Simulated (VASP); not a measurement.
Mg3Sb2:

```
Sb Mg
1.0
     4.58200    0.00000    0.00000
    -2.29100    3.96813    0.00000
     0.00000    0.00000    7.24400
Sb Mg
2 3
Direct
  0.66667 0.33333 0.76500
  0.33333 0.66667 0.23500
  0.00000 0.00000 0.00000
  0.66667 0.33333 0.37000
  0.33333 0.66667 0.63000
```

```yaml
Program: VASP 6.6.1
Task: relaxation of cell and atoms
Functional: AM05
Potentials_or_basis: VASP PAW PBE potentials, release 64 (Sb, Mg)
Cutoff: 600 eV
k_mesh: 7 × 7 × 4
Occupations: fermi-dirac, width 0.05 eV
Spin: no spin polarisation
```

At the start: pressure -0.2 GPa; volume 26.34 Å³/atom.

Task: How do energy, volume and symmetry change on relaxing?

Result: Over 11 steps the energy falls by 8.8 meV/atom and the volume is 25.89 Å³/atom (-1.7 %); space group P-3m1 (No. 164, to 0.05 Å).

Step by step:
```tsv
step	energy change (eV)	largest force (eV/Å)	pressure (GPa)	volume (Å³)
1	0.0000	0.4855	-0.21	131.71
2	-0.0223	0.3295	-0.17	131.05
3	-0.0371	0.0558	0.02	129.75
4	-0.0372	0.0715	0.00	129.86
5	-0.0429	0.0213	-0.02	129.66
6	-0.0439	0.0133	-0.03	129.52
7	-0.0439	0.0116	-0.03	129.53
8	-0.0439	0.0098	-0.03	129.53
9	-0.0439	0.0023	0.02	129.39
10	-0.0439	0.0028	0.02	129.41
11	-0.0439	0.0032	0.01	129.43
```

Final structure:
```xyz
5
Lattice="4.5629 0.0000 0.0000 -2.2815 3.9516 0.0000 0.0000 0.0000 7.1782" Properties=species:S:1:pos:R:3 pbc="T T T"
Sb    2.2815    1.3172    5.5742
Sb    0.0000    2.6344    1.6041
Mg    0.0000    0.0000    0.0000
Mg    2.2815    1.3172    2.6357
Mg    0.0000    2.6344    4.5426
```

Caveat: the PAW data sets were made with another functional, which shifts forces and pressure a little.

Time and hardware: the AM05 cell relaxation behind this (5 atoms in its input) took 7.1 min on one MPI rank of Intel Xeon Platinum 8375C (Ice Lake). Command: `mpirun -np 1 vasp_std > vasp.out`. The host was shared with other jobs.
